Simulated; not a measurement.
Crystal: SiRu.

```
CELL_PARAMETERS angstrom
2.91612 0.00000 0.00000
0.00000 2.91612 0.00000
0.00000 0.00000 2.91612
ATOMIC_POSITIONS crystal
Ru 0.00000 0.00000 0.00000
Si 0.50000 0.50000 0.50000
```

The cell comes from a database or a generator and needn't be the stable form of this composition.

Base run:

```yaml
Program: an electronic-structure code
Functional: PBE
Potentials_or_basis: all-electron LAPW, scalar-relativistic
Cutoff: 250 eV (chosen from the basis error)
Basis_error_allowed: 0.001 eV/atom
k_mesh: 9 × 9 × 9
Occupations: gaussian, width 0.02 eV
Spin: no spin polarisation
```

Its results: band gap on the k mesh none (metal or under the smearing width); pressure 5.7 GPa.

**Question.** The run is repeated on the same cell with these changes: functional from PBE to LDA. What comes out?

**Answer.** Band gap on the k mesh none (metal or under the smearing width); pressure -6.1 GPa.

LDA binds more tightly than PBE, so the same cell stands under less pressure.

Wall time of the runs with 2 atoms in the input: LDA single point, 3 s; PBE single point, 3.1 s. They ran on one thread of AMD EPYC 9R45 (Zen 5). The times give a sense of scale, and aren't a controlled comparison. The hosts were shared, and the program was a development build.
